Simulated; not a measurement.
The system is TiNi.

```
CELL_PARAMETERS angstrom
2.79989 0.00000 0.00000
-0.00131 4.17109 0.00000
-0.45186 -0.00906 4.64906
ATOMIC_POSITIONS crystal
Ni 0.02096 0.24946 0.17805
Ni 0.97904 0.75054 0.82195
Ti 0.56461 0.74955 0.28832
Ti 0.43539 0.25045 0.71168
```

The cell is a database's computed one.

Program: an electronic-structure code. Alike in all runs: task band structure; level PBEsol; spin collinear, ferromagnetic start; cell as given; k mesh 10 × 7 × 6; smearing fermi-dirac 0.05 eV. Hardware: 2 threads of AMD EPYC 9R45 96-Core Processor (Zen 5), on a shared host.

Order these runs on this cell by their wall time, lowest first.
A. potentials or basis PseudoDojo stringent (PBEsol files); cutoff (eV) 1415
B. potentials or basis built-in PAW; cutoff (eV) 420
C. potentials or basis JTH PAW; cutoff (eV) 2400

B (19 s), A (88 s), C (210 s).

Not every run made on this cell is shown here.
